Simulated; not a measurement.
## Does relaxation matter for the field gradients of WO₃?

Start: a measured structure from the Crystallography Open Database (COD), taken as it stands.

Space group P6/mmm (No. 191); a = 7.2980, c = 3.8990 Å, γ = 120.00°.

| site | Wyckoff | site symmetry | x | y | z |
| --- | --- | --- | --- | --- | --- |
| W | 3f | mmm | 0.5000 | 0.0000 | 0.0000 |
| O4 | 3g | mmm | 0.5000 | 0.0000 | 0.5000 |
| O7 | 6l | mm2 | 0.2120 | 0.4240 | 0.0000 |

One atom of each set is listed.

All values are calculated (DFT, PBE, plane waves and PAW, scalar-relativistic, 420 eV cutoff, Γ-centred 5×5×8 k-points, Fermi–Dirac smearing 0.02 eV), not measured.

The largest force at the start is 0.078 eV/Å. Relaxing the ions at fixed cell moves them by 0.005 Å at most (atom 8, O) and 0.004 Å rms.

```tsv
site	moved (Å)	first shell before	first shell after	V_zz before (10²¹ V/m²)	η before
W	0.000	6 O at 1.89–1.95 Å	6 O at 1.89–1.95 Å	19.37	0.56
O4	0.000	2 W at 1.95 Å, angle 180°	2 W at 1.95 Å, angle 180°	4.43	0.01
O7	0.005	2 W at 1.89 Å, angle 151°	2 W at 1.89 Å, angle 150°	1.99	0.13
```

(1) How do the gradients change?

Results:

(1) 

| site | V_zz after | η after | change of V_zz |
| --- | --- | --- | --- |
| W | 18.89 | 0.51 | -0.48 |
| O4 | 4.43 | 0.02 | 0.00 |
| O7 | 2.00 | 0.14 | +0.01 |

The largest change of V_zz is on W, from 19.37 to 18.89. In per cent, |V_zz| changes by -3 on W, 0 to +1 on O (all sites that start above 0.5).

Without spin–orbit coupling the gradients at and beside W can be off by some per cent, at some sites by more.
Before: At this cell the PBE pressure is 3 GPa (principal stresses up to 9 GPa in size), so it isn't the equilibrium cell of PBE.
After: At this cell the PBE pressure is 3.0 GPa (principal stresses up to 9 GPa in size), so it isn't the equilibrium cell of PBE.

Cost: of two timed runs behind this (inputs of 12 atoms), the shorter took 5.6 s of wall time and the longer 7.2 s, on 4 threads of Arm Neoverse V2. Launch command: `dft run input.yaml --threads 4 --pin off --max-ram 8192MiB --backend cpu --events-out ev --progress --plain --runs-dir out`. The hosts were shared, so the times are rough. The program was a development build.
